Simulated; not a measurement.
**BP: what symmetry allows forces and stress to be**

```
CELL_PARAMETERS angstrom
3.20674 0.00000 0.00000
-1.60337 2.77712 0.00000
0.00000 0.00000 5.00325
ATOMIC_POSITIONS crystal
B 0.66667 0.33333 0.48907
B 0.33333 0.66667 0.98907
P 0.66667 0.33333 0.88593
P 0.33333 0.66667 0.38593
```

Theory: DFT PBEsol, scalar-relativistic, plane waves, PAW.

Plane waves to 420 eV, a k mesh through Γ of 12×12×6 on the computed 4-atom cell and Gaussian smearing (0.02 eV); no spin polarisation.

This distorted cell has space group P6_3mc, with 12 operations.

Without a calculation: in which directions can each atom feel a force?

A force must be left unchanged by every operation that keeps its atom in place, so it lies in the space that those operations leave fixed. Atoms that the group maps onto each other feel forces of one size.
```
atom site symmetry operations at the site equivalent to atom allowed force (Cartesian)
  B1            3m.                       6                   1   along (0.00, 0.00, 1.00)
  B2            3m.                       6                   1   along (0.00, 0.00, 1.00)
  P3            3m.                       6                   3   along (0.00, 0.00, 1.00)
  P4            3m.                       6                   3   along (0.00, 0.00, 1.00)
```

That leaves 2 independent force components of 12, tied by 1 condition that the forces sum to zero, so 1 remains. A relaxation in this cell that keeps the symmetry moves the atoms in these directions alone.

And the stress tensor?

It must be invariant under the point group, which leaves 2 independent components: yz, xz, xy vanish; xx = yy.

Do the computed values obey this?

Yes. Forces (eV/Å):
```
B1   0.000  0.000  1.509
B2   0.000  0.000  1.509
P3   0.000  0.000 -1.509
P4   0.000  0.000 -1.509
```

Stress (GPa, compression positive, xx yy zz yz xz xy): 0.57 0.57 19.26 0.00 0.00 0.00. The program imposes the same operations on density, forces and stress, so this confirms the analysis and is no independent test of the calculation.

The smearing is narrow for a metal on this mesh.

This wurtzite form isn't the usual stable structure of the compound.

Timing: the PBEsol single point behind this (4 atoms in its input) needed 8.3 s of wall time on one thread (processor not recorded). The command was `dft run input.yaml --threads 1 --pin off --max-ram 1331MiB --backend cpu --events-out ev --progress --plain --runs-dir out`. The program was a development build.
